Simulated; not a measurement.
# Sr₄Li₂Si₄N₈O — quadrupolar parameters

The cell is a computed structure from the Materials Project (it need not be an observed phase).

```yaml
crystal:
  lattice:
    - [9.37407, 0.00000, 0.00000]
    - [0.00000, 9.37407, 0.00000]
    - [0.00000, 0.00000, 5.60879]
  atoms:
    - { symbol: Li, position: [0.00000, 0.00000, 0.18260] }
    - { symbol: Li, position: [0.50000, 0.50000, 0.68260] }
    - { symbol: Li, position: [0.00000, 0.00000, 0.81740] }
    - { symbol: Li, position: [0.50000, 0.50000, 0.31740] }
    - { symbol: Sr, position: [0.94495, 0.73467, 0.50000] }
    - { symbol: Sr, position: [0.05505, 0.26533, 0.50000] }
    - { symbol: Sr, position: [0.44495, 0.76533, 0.00000] }
    - { symbol: Sr, position: [0.55505, 0.23467, 0.00000] }
    - { symbol: Sr, position: [0.26533, 0.94495, 0.50000] }
    - { symbol: Sr, position: [0.73467, 0.05505, 0.50000] }
    - { symbol: Sr, position: [0.23467, 0.44495, 0.00000] }
    - { symbol: Sr, position: [0.76533, 0.55505, 0.00000] }
    - { symbol: Si, position: [0.62040, 0.73085, 0.50000] }
    - { symbol: Si, position: [0.37960, 0.26915, 0.50000] }
    - { symbol: Si, position: [0.12040, 0.76915, 0.00000] }
    - { symbol: Si, position: [0.87960, 0.23085, 0.00000] }
    - { symbol: Si, position: [0.26915, 0.62040, 0.50000] }
    - { symbol: Si, position: [0.73085, 0.37960, 0.50000] }
    - { symbol: Si, position: [0.23085, 0.12040, 0.00000] }
    - { symbol: Si, position: [0.76915, 0.87960, 0.00000] }
    - { symbol: N, position: [0.43706, 0.70455, 0.50000] }
    - { symbol: N, position: [0.56294, 0.29545, 0.50000] }
    - { symbol: N, position: [0.93706, 0.79545, 0.00000] }
    - { symbol: N, position: [0.06294, 0.20455, 0.00000] }
    - { symbol: N, position: [0.29545, 0.43706, 0.50000] }
    - { symbol: N, position: [0.70455, 0.56294, 0.50000] }
    - { symbol: N, position: [0.20455, 0.93706, 0.00000] }
    - { symbol: N, position: [0.79545, 0.06294, 0.00000] }
    - { symbol: N, position: [0.67419, 0.82581, 0.25000] }
    - { symbol: N, position: [0.32581, 0.17419, 0.25000] }
    - { symbol: N, position: [0.17419, 0.67419, 0.75000] }
    - { symbol: N, position: [0.82581, 0.32581, 0.75000] }
    - { symbol: N, position: [0.17419, 0.67419, 0.25000] }
    - { symbol: N, position: [0.82581, 0.32581, 0.25000] }
    - { symbol: N, position: [0.32581, 0.17419, 0.75000] }
    - { symbol: N, position: [0.67419, 0.82581, 0.75000] }
    - { symbol: O, position: [0.00000, 0.00000, 0.50000] }
    - { symbol: O, position: [0.50000, 0.50000, 0.00000] }
```

Sites (sets of like atoms) are named by element and the number of their first atom in this list.

Level of theory: DFT, r2SCAN, plane waves and PAW, scalar-relativistic, 500 eV cutoff, Γ-centred 3×3×5 k-points, Fermi–Dirac smearing 0.02 eV.

V_zz is the principal component of the electric field gradient with the largest magnitude, η = (V_xx − V_yy)/V_zz and C_Q = eQV_zz/h. Directions are in the Cartesian axes of the cell vectors above, for the atom listed; none is given where the gradient is under 0.02 or η is above 0.95.

```json
{"site": "Li", "first atom": "1", "first shell": "1 O at 1.78 Å, 4 N at 2.25 Å; also 1 Li at 2.05 Å", "V_zz (10²¹ V/m²)": "-0.13", "η": "0.00", "direction of V_zz (x, y, z)": "0.00 0.00 1.00"}
{"site": "Sr", "first atom": "5", "first shell": "1 O at 2.54 Å, 7 N at 2.63–3.02 Å", "V_zz (10²¹ V/m²)": "-5.06", "η": "0.71", "direction of V_zz (x, y, z)": "1.00 0.07 0.00"}
{"site": "Si", "first atom": "13", "first shell": "4 N at 1.74–1.76 Å", "V_zz (10²¹ V/m²)": "1.35", "η": "0.58", "direction of V_zz (x, y, z)": "-0.58 0.81 0.00"}
{"site": "N21", "first atom": "21", "first shell": "2 Si at 1.74–1.76 Å, 2 Li at 2.25 Å; also 3 Sr at 2.77–2.86 Å", "V_zz (10²¹ V/m²)": "2.58", "η": "0.05", "direction of V_zz (x, y, z)": "0.95 0.30 0.00"}
{"site": "N29", "first atom": "29", "first shell": "2 Si at 1.74 Å, angle 162°; also 4 Sr at 2.63–3.02 Å", "V_zz (10²¹ V/m²)": "2.58", "η": "0.50", "direction of V_zz (x, y, z)": "-0.43 -0.43 0.79"}
{"site": "O", "first atom": "37", "first shell": "2 Li at 1.78 Å, angle 180°; also 4 Sr at 2.54 Å", "V_zz (10²¹ V/m²)": "-1.66", "η": "0.00", "direction of V_zz (x, y, z)": "0.00 0.00 1.00"}
```

An axis of threefold or higher order runs through Li and O, so V_zz lies along it and η is zero. At N29 V_zz points along the line of its two bonds (within 3°).

Without spin–orbit coupling (the program notes it for Sr) the gradients can shift by some per cent, and by up to a factor of two, as the program warns. With these PAW files V_zz is typically within 2 to 3 % of all-electron values, but misses above 10 % occur on Li.

The run behind this (38 atoms in its input) took 2.5 min on one thread of Arm Neoverse V2. The command was `dft run input.yaml --threads 1 --pin off --max-ram 2560MiB --backend cpu --events-out ev --progress --plain --runs-dir out`. The host was shared, so the time is rough. The program was a development build.
